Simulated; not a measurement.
## Ideal shear of a crystal plane in BAs

The calculation used DFT r2SCAN, scalar-relativistic, plane waves, PAW. Cutoff 500 eV, Γ-centred 9×9×4 k-points, Gaussian smearing of 0.05 eV. No spin polarisation. Energies are free energies at this smearing, counted from the undisturbed cell; pressure is positive in compression.

Zero of the scan (relaxed at this level):

```
CELL_PARAMETERS angstrom
2.39192 -2.39192 0.00000
2.39192 0.00000 -2.39192
4.78383 4.78383 4.78383
ATOMIC_POSITIONS crystal
B 0.00000 0.00000 0.79170
B 0.33333 0.33333 0.45837
B 0.66667 0.66667 0.12503
As 0.66667 0.66667 0.87503
As 0.00000 0.00000 0.54170
As 0.33333 0.33333 0.20837
```

The cut lies on the cell's a–b face, a (1 -1 1) plane (indices in the standard cell, whose axes needn't be the Cartesian ones shown) of area 9.91 Å², between layers 2.07 Å apart. Vector c is tilted by f times 1·a + 1·b (length 5.859 Å) with the atoms' Cartesian places fixed: one unrelaxed fault a cell. The traction is dγ/du, the slope of γ against the slip u in Å.

```csv
f,γ (mJ/m²),traction (GPa)
0.0000,0,0.0
0.0833,483,20.1
0.1667,1918,36.9
0.2500,3749,33.6
0.3333,4662,-0.1
0.4167,4052,-18.3
0.5000,3330,-9.8
0.5833,3131,0.7
0.6667,3221,-0.4
0.7500,2833,-17.7
0.8333,1630,-28.5
0.9167,445,-17.8
```

Problem. Read off the first barrier and the stress needed to climb it, and compare with Frenkel's sinusoid.

Solution. The first sampled maximum lies at f = 0.333, a slip of 1.95 Å, with γ ≈ 4662 mJ/m², which stands in for the unstable fault energy γ_us, and the steepest sampled slope before it is 36.9 GPa. A sinusoid γ = γ_us sin²(πu/λ) with its maximum there has λ = 3.91 Å and a largest slope πγ_us/λ = 37.5 GPa (1 mJ/m² per Å = 0.01 GPa). The stand-in is too high: a rotation axis of order three or more passes through this point, so the curvature is the same in every direction of the plane and the point is a peak of the γ-surface, which slip goes round.

Problem. Is there a metastable fault on this line?

Solution. The samples dip to a local minimum of 3131 mJ/m² at f = 0.583. It lies off the rotation axes, between two maxima that lie on them, so it is most likely the pass between two peaks of the γ-surface: a saddle for slip across the line, a better estimate of γ_us, and no metastable fault.

The cut is rigid; relaxing the faces lowers these energies and usually the stresses.

The gap closes along the scan, which can put kinks into the curve.